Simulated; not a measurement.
## YSb: the relaxed cell by functional

The starting cell is an entry of the Crystallography Open Database (1990):

```xyz
2
Lattice="0.0000 3.0950 3.0950 3.0950 0.0000 3.0950 3.0950 3.0950 0.0000" Properties=species:S:1:pos:R:3 pbc="T T T"
Y     3.0950    3.0950    3.0950
Sb    0.0000    0.0000    0.0000
```

Atoms and cell were relaxed at zero pressure with plane-wave PAW DFT (one set of PAW datasets, made under PBE, for all functionals; 420 eV, r2SCAN 500 eV; 9×9×9 Γ-centred mesh, fermi-dirac occupations of width 0.100 eV; no spin polarisation, no spin-orbit coupling, no dispersion correction), keeping the symmetry (Fm-3m, No. 225).

Task: Which functional gives the smallest cell, and how wide is the spread?

Result: The relaxed conventional cells:

| functional | a (Å) | volume (Å³/atom) |
| --- | --- | --- |
| LDA | 6.061 | 27.83 |
| PBEsol | 6.117 | 28.61 |
| PBE | 6.205 | 29.86 |
| r2SCAN | 6.210 | 29.94 |
| the entry | 6.190 | 29.65 |

LDA gives the smallest volume and r2SCAN the largest, 7.6 % more. Against the entry's volume: LDA -6.1 %, PBEsol -3.5 %, PBE +0.7 %, r2SCAN +1.0 %. No verdict is drawn from this: the entry is old or was flagged in a check, so the entry may be off as well as the functionals.

Caveats: each relaxation keeps the start's symmetry, so a distorted cell may lie lower; computed cells are at 0 K with fixed nuclei, while the entry holds thermal expansion, often some tenths of a per cent in volume and more in soft crystals.

Timing: 5 timed runs behind this (inputs of 2 atoms) took 3.2 to 8.2 s of wall time each (median 4.3 s), on 2 threads of Intel Xeon Platinum 8488C (Sapphire Rapids). Launch command: `dft run input.yaml --threads 2 --pin off --max-ram 5632MiB --backend cpu --events-out ev --progress --plain --runs-dir out`. The hosts were shared, and the program was a development build.
